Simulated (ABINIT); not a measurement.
Runs of ABINIT 10.8.3 (patched build) on TiS. It takes space group P-6m2 (No. 187, hexagonal). The conventional cell has a = 3.267 Å, b = 3.267 Å, c = 3.217 Å, α = 90.00°, β = 90.00°, γ = 120.00°. Ti (site symmetry -6m2) has 6 S at 2.48 Å as nearest neighbours. Around S (site symmetry -6m2) lie 6 Ti at 2.48 Å. The cell comes from a database or a generator and needn't be the stable form of this composition.

| level | gap on the mesh (eV) | pressure (GPa) |
| --- | --- | --- |
| PBEsol | none | (b) |
| WC | none | -4.5 |
| revPBE | none | 2.7 |
| AM05 | none | (a) |
| PW91 | none | 0.6 |
| PBE | none | 0.4 |
| RPBE | none | 3.5 |
| LDA | none | -8.6 |
| BLYP | none | 8.4 |

Alike in all rows: task single point; potentials or basis JTH PAW PBE v2.0; no spin polarisation; cell as given; k mesh 9 × 9 × 8; cutoff (eV) 653; smearing fermi-dirac 0.05 eV.

Estimate the missing entries.

(a) -5.8; (b) -5.2.

Caveats: the PAW data sets were made with another functional, which shifts forces and pressure a little (some runs).

A gap of «none» marks a metal or a gap under the smearing width.

Run times: 9 timed runs behind this (inputs of 2 atoms) needed 29 to 39 s of wall time each (median 36 s), on one thread of Arm Neoverse V1. Of these: LDA single point, 29 s; WC single point, 35 s; AM05 single point, 36 s; PW91 single point, 39 s. Each time covers all that its run computed. The hosts were shared with other jobs, which can slow a run.
